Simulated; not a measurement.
## LiY₃WO₈, space group C222: a dry run that shows the plan, step by step

Program: an electronic-structure code through its Python package.

Typed at the interpreter:
```pycon
>>> import dft as az
>>> config = {
...     "xc": "LDA",
...     "kmesh": (4, 4, 3),
...     "filling": "fixed",
...     "tolerance": 1e-07,
... }
>>> cell = (
...     az.Lattice.from_parameters(5.759764, 11.188668, 6.152287, alpha=90, beta=90, gamma=90)
...     .space_group(21, hermann_mauguin="C222")
...     .atom("Li", (0.5, 0.0, 0.0))
...     .atom("Y", (0.25, 0.75, 0.741604))
...     .atom("Y", (0.5, 0.0, 0.5))
...     .atom("W", (0.0, 0.0, 0.0))
...     .atom("O", (0.5, 0.676143, 0.0))
...     .atom("O", (0.5, 0.804371, 0.5))
...     .atom("O", (0.246464, 0.971229, 0.785534))
...     .primitive()
... )
>>> len(cell.resolved().sites)
13
>>> calc = cell.calculation()
>>> calc = calc.functional(config["xc"])
>>> calc = calc.pseudopotentials("paw")
>>> calc = calc.kpoints(mesh=config["kmesh"]).occupations(config["filling"])
>>> calc = calc.scf(tolerance=config["tolerance"])
>>> session = calc.session()
DeckWarning: basis.ecutwfc = 420 eV, auto-derived from the records' recommended cutoffs: set by Li (normal level)
>>> print("features:", ", ".join(session.active_features))
features: AnyPaw, Paw, LdaXc, GeneratedGeometry, StepOccupations
>>> print("SCF threshold (eV):", session.dr2_threshold)
SCF threshold (eV): 1e-07
>>> planned = session.plan(dry_run=True)
>>> told = planned.describe()
>>> for name in ("ecut_ev", "ecutrho_ev", "n_bands", "nominal_top_band", "n_pw_range", "fft_dense", "fft_smooth", "n_sym_ops", "cell_volume_ang3"):
...     print(f"{name:18s} {told[name]}")
...
ecut_ev            420.0
ecutrho_ev         1680.0
n_bands            62
nominal_top_band   49
n_pw_range         [3858, 3893]
fft_dense          [45, 45, 45]
fft_smooth         [45, 45, 45]
n_sym_ops          4
cell_volume_ang3   198.2392598132934
>>> print("irreducible k-points and weights")
irreducible k-points and weights
>>> for k, weight in zip(told.kpoints_frac, told.kweights):
...     print(f"  {k[0]:8.4f} {k[1]:8.4f} {k[2]:8.4f}  {weight:.5f}")
...
    0.0000   0.0000   0.0000  0.02083
    0.0000   0.0000   0.3333  0.04167
    0.0000   0.2500   0.0000  0.08333
    0.0000   0.2500   0.3333  0.16667
    0.0000  -0.5000   0.0000  0.04167
    0.0000  -0.5000   0.3333  0.08333
    0.2500   0.2500   0.0000  0.04167
    0.2500   0.2500   0.3333  0.08333
    0.2500  -0.5000   0.0000  0.08333
    0.2500  -0.5000   0.3333  0.16667
    0.2500  -0.2500   0.0000  0.04167
    0.2500  -0.2500   0.3333  0.08333
   -0.5000  -0.5000   0.0000  0.02083
   -0.5000  -0.5000   0.3333  0.04167
```

The structure comes from a database and needn't be a stable phase.

Cost: the run behind this (13 atoms in its input) took 0.9 s of wall time on one thread of Arm Neoverse V1. The host was shared, and the program was a development build.
